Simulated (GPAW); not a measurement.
## CsPbBr3: equation of state with r2SCAN

Crystal: CsPbBr3.

```
Pb Cs Br
1.0
     5.87000    0.00000    0.00000
     0.00000    5.87000    0.00000
     0.00000    0.00000    5.87000
Pb Cs Br
1 1 3
Direct
  0.50000 0.50000 0.50000
  0.00000 0.00000 0.00000
  0.50000 0.50000 0.00000
  0.50000 0.00000 0.50000
  0.00000 0.50000 0.50000
```

Measurements of this composition are mostly on another form, of space group No. 62.

* Program: GPAW 26.7.0
* Task: equation of state
* Functional: r2SCAN
* Potentials or basis: GPAW PAW data sets (gpaw-data 1.2.1)
* Cutoff: 600 eV
* Basis: pw
* k mesh: 5 × 5 × 5
* Occupations: fermi-dirac, width 0.05 eV
* Spin: no spin polarisation

```
Equilibrium volume : 41.75 Å³/atom (rough: see the caveat)
Bulk modulus       : 21 GPa (rough)
```

Energy against volume, from the lowest point:
```csv
volume (Å³/atom),energy (meV/atom)
38.025,25.95
38.834,15.21
39.643,7.55
40.452,2.64
41.261,0.22
42.070,0.00
42.880,1.76
```

Run time: 16 min on 4 MPI ranks on Arm Neoverse V2, on a shared host, peak memory 0.65 GiB a rank.

Caveat: the PAW data sets were made with another functional, which shifts forces and pressure a little. Spin-orbit coupling is left out, which matters for the levels of Cs, Pb.
